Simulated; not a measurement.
Level of theory: DFT PBE, scalar-relativistic, plane waves, PAW. All cells share a 420 eV cutoff and Γ-centred k meshes spaced at most 0.3 Å⁻¹ (0.19 for metals, 2π included).

Temperature and zero-point effects are left out. Only the structures computed here compete, so a lower one can exist. For metals, differences of a few meV/atom aren't resolved. Weakly bound directions are ill-defined at this level, which has no dispersion term (Se P3_121, Se Cmce). No run is spin-polarised.

27 distinct structures were compared, and only named types are asked about.

Question: Which is lower for Se, the simple cubic or the trigonal selenium structure, and by how much?

Answer: The trigonal selenium structure, by 174 meV/atom. It takes 29.8 Å³/atom against 22.7.

Question: Which is lower for Se, the alpha-gallium or the simple cubic structure, and by how much?

Answer: The alpha-gallium structure, by 32 meV/atom. It takes 26.2 Å³/atom against 22.7.

Question: Which is lower for Se, the trigonal selenium or the alpha-gallium structure, and by how much?

Answer: The trigonal selenium structure, by 142 meV/atom. It takes 29.8 Å³/atom against 26.2.

Cost: 34 of the runs behind this (PBE cell relaxation) took 19 s to 14 min of wall time each (median 65 s), on 1 to 4 threads of Arm Neoverse V1 (where recorded). Some hosts were shared, so the times are rough. The program was a development build.
